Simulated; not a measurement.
## Bands of LaS

```
CELL_PARAMETERS angstrom
0.00000 2.92100 2.92100
2.92100 0.00000 2.92100
2.92100 2.92100 0.00000
ATOMIC_POSITIONS crystal
La 0.00000 0.00000 0.00000
S 0.50000 0.50000 0.50000
```

Atoms are numbered in the order listed.

The cell is COD entry 9008660, as deposited and not checked against the literature; nothing was relaxed. It is an old determination, and later ones may differ.

No spin–orbit coupling, which matters for the heavy atoms here.

The calculation used DFT, PBE, all-electron LAPW, scalar-relativistic.

Settings: a Γ-centred 9×9×9 k mesh, Fermi–Dirac smearing of 0.03 eV, basis error target 0.5 meV/atom, no spin polarisation.

Points in fractions of the reciprocal vectors of this cell: Γ (0, 0, 0), X (0.5, 0, 0.5), U (0.625, 0.25, 0.625), K (0.375, 0.375, 0.75), L (0.5, 0.5, 0.5), W (0.5, 0.25, 0.75). The path joins them by straight lines in the order Γ–X–U–K–Γ–L–W–X; legs that retrace an earlier one aren't tabulated. Energies are in eV from the Fermi level.

Question: Is there a gap?

Answer: none: with an odd electron count and no spin polarisation the bands can't all be full, a metal in this set-up (spin order or a larger cell could open a gap).

Question: List the levels between -5 and 1 eV at the symmetry points.

Answer: 
Γ: -3.27 (×3), 0.21 (×3)
X: -3.66, -3.31 (×2), -1.86
U: -4.43, -4.03, -3.75, -0.49
K: -4.43, -4.03, -3.75, -0.49
L: -4.75 (×2)
W: -4.73, -3.74 (×2), 0.47 (×2)

Run time: the run behind this (2 atoms in its input) took 15 s on one thread (processor not recorded). Launch command: `dft run input.yaml --threads 1 --pin off --max-ram 2048MiB --backend cpu --events-out ev --progress --plain --runs-dir out`. The program was a development build.
